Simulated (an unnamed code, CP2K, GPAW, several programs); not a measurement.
## What each method gives for RbBH₄ (F-43m)

RbBH₄ (F-43m) from a database of computed structures, relaxed with r2SCAN in the unnamed code, was computed with several methods. It is cubic, F-43m (No. 216); conventional cell a = 6.933 Å, 13.88 Å³ an atom. Rb has 12 H at 2.93 Å and 6 B at 3.47 Å; B has 4 H at 1.22 Å and 6 Rb at 3.47 Å; H has 1 B at 1.22 Å and 3 Rb at 2.93 Å. Calculated for a static, non-magnetic cell.

Space group F-43m (No. 216). a = 6.933 Å, b = 6.933 Å, c = 6.933 Å, α = 90.00°, β = 90.00°, γ = 90.00°
```csv
atom,site,symmetry,x,y,z
Rb,4a,-43m,0.0000,0.0000,0.0000
B,4b,-43m,0.5000,0.0000,0.0000
H,16e,.3m,0.1020,0.3980,0.1020
```

Gaps and times are for a single point on this cell; volume and bulk modulus come from each method's own relaxation or energy curve at fixed shape, which is too stiff where a cell has free coordinates or axes. Times are rough, from shared hosts (Arm Neoverse N1), and each method has its own mesh and cell size. A double dagger marks a value from a curve with shape and coordinates held. Gaps from k meshes are read at a limited set of points (mesh, symmetry points, PBE's band edges), so each method's own least gap may be somewhat smaller. Minimal bases can be far off for gaps. GLLB-SC's gap includes the derivative discontinuity. d marks a direct gap, i an indirect one (no mark: not told apart), a dash a value that wasn't computed or didn't pass its checks.

| method | kind | gap (eV) | own volume (Å³/atom) | bulk modulus (GPa) | atoms computed | processor time |
| --- | --- | --- | --- | --- | --- | --- |
| light PBE (260 eV, its own mesh) | light plane-wave | 6.06 i | 14.52‡ | 32‡ | 6 | 1.3 s |
| PBE | semilocal | 6.09 i | 14.50 | 32‡ | 6 | 5.3 s |
| r2SCAN | semilocal | 6.49 i | 13.88 | 36‡ | 6 | 12 s |
| PBE/SZV (CP2K) | small basis | 5.83 d | 13.48‡ | 46‡ | 6 | – |
| GLLB-SC (GPAW) | model potential | 11.16 | – | – | 6 | – |
| PBE/DZVP (CP2K) | small basis | 6.05 i | 14.13‡ | 35‡ | 6 | – |

Against r2SCAN (6.49 eV) the nearest gap at the points sampled is that of PBE (-0.40 eV) and the farthest that of GLLB-SC (GPAW) (+4.66 eV). r2SCAN is only a yardstick of convenience: semilocal gaps usually lie below measured ones, which GLLB-SC and hybrids aim to mend.

Volumes against r2SCAN's: PBE +4.5 %.

The runs are scalar-relativistic, without spin-orbit coupling.
